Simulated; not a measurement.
The calculation used DFT PBE, scalar-relativistic, plane waves, PAW, and for the lanthanide a 4f-in-core norm-conserving potential. Settings: cutoff 630 eV, Γ-centred meshes spaced at most about 0.3 Å⁻¹, and about 0.25 Å⁻¹ or finer for metals (2π included), Gaussian smearing. No spin polarisation.

These are static total energies at zero pressure.

Question: Which of these relaxed structures of Dy3AlC is the lowest in energy?
1.

Space group Amm2 (No. 38). a = 3.356 Å, b = 9.757 Å, c = 6.787 Å, α = 90.00°, β = 90.00°, γ = 90.00°
```json
{"atom": "Dy", "site": "4d", "symmetry": "m..", "x": "0.0000", "y": "0.6863", "z": "0.5266"}
{"atom": "Dy", "site": "2a", "symmetry": "mm2", "x": "0.0000", "y": "0.0000", "z": "0.3758"}
{"atom": "Al", "site": "2b", "symmetry": "mm2", "x": "0.5000", "y": "0.0000", "z": "0.7491"}
{"atom": "C", "site": "2b", "symmetry": "mm2", "x": "0.5000", "y": "0.0000", "z": "0.0536"}
```

2.

Space group P4/mmm (No. 123). a = 3.611 Å, b = 3.611 Å, c = 8.469 Å, α = 90.00°, β = 90.00°, γ = 90.00°
```tsv
atom	site	symmetry	x	y	z
Dy	1d	4/mmm	0.5000	0.5000	0.5000
Dy	2g	4mm	0.0000	0.0000	0.2129
Al	1c	4/mmm	0.5000	0.5000	0.0000
C	1b	4/mmm	0.0000	0.0000	0.5000
```

3.

Space group Pm-3m (No. 221). a = 4.874 Å, b = 4.874 Å, c = 4.874 Å, α = 90.00°, β = 90.00°, γ = 90.00°
```csv
atom,site,symmetry,x,y,z
Dy,3c,4/mm.m,0.0000,0.5000,0.5000
Al,1a,m-3m,0.0000,0.0000,0.0000
C,1b,m-3m,0.5000,0.5000,0.5000
```

Answer: 3. The next of these, cell 2, lies 98 meV/atom higher. Forms: cell 3 antiperovskite type, Pm-3m; cell 2 P4/mmm; cell 1 Amm2. Counting Al or Dy atoms around C (for each partner element, those within 1.25 times its shortest distance or 1.15 times the sum of covalent radii, where it is the nearest in units of that sum or under 1.3): cell 3 has C 6; cell 2 has C 6; cell 1 has C 7. Origin: cell 1 and cell 2, invented; cell 3, reached from a Materials Project cell, among other starts.

Cells relaxed within their symmetry can be saddle points. Some structure types and database cells were kept out of the candidates from the start, so a known form may be missing.

The lanthanide is trivalent by construction, without f bands, f moments or other valences.
